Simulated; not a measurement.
## CsCdF3: excitons and shallow donors from band masses and screening

The calculation used an electronic-structure code, DFT PBE, scalar-relativistic, plane waves, PAW.

Cutoff 420 eV; k points 6×6×6 on the computed 5-atom cell (Γ-centred); Gaussian smearing, width 0.02 eV; no spin polarisation.

Relaxed cell: Pm-3m, a = 4.553 Å, b = 4.553 Å, c = 4.553 Å, α = 90.00°, β = 90.00°, γ = 90.00°, 5 atoms in the primitive cell. Whether it is the stable form of this composition wasn't checked.

The calculation gives a Kohn–Sham gap of 3.28 eV, an electron mass of 0.411 mₑ and a hole mass of 1.02 mₑ (harmonic means over x, y, z and over the bands degenerate at each edge), and ε∞ = 2.76 (independent particles, mean of the diagonal).

**Question.** Estimate the binding energy and radius of a Wannier–Mott exciton and of a shallow donor, and say whether the hydrogenic model can hold.

**Answer.** The reduced mass is μ = mₙmₕ/(mₙ + mₕ) = 0.293 mₑ, with mₙ and mₕ the band masses. With E_b = 13.606 eV × μ/ε² and a = 0.529 Å × ε/μ (μ in mₑ) the exciton has E_b = 524 meV and a = 5.0 Å. For a donor μ is the electron mass: 734 meV and 3.6 Å. The radius isn't large against the shortest lattice vector (4.55 Å), so the continuum picture is doubtful and the numbers are only a scale. In a polar crystal the ions screen too, so a state bound more weakly than an optical phonon feels the larger static constant, which lowers the energy and widens the orbit. The other way, the small Kohn–Sham gap and the missing local fields make ε∞ too large and the masses tend to be too light, which underbinds. The edges lie at different points of the zone, so the exciton is indirect.

Spin-orbit coupling is left out, which matters for the bands of heavy elements.

Symmetry holds off the tilts and polar distortions that many cubic perovskites undergo.

Cost: 3 of the runs behind this (inputs of 5 atoms) took 5.5 to 56 s of wall time each, on one thread of Intel Xeon Platinum 8488C (Sapphire Rapids). Among them: PBE single point, 56 s. Launch command: `dft run input.yaml --threads 1 --pin off --max-ram 2560MiB --backend cpu --events-out ev --progress --plain --runs-dir out`. The hosts were shared with other jobs. The program was a development build.
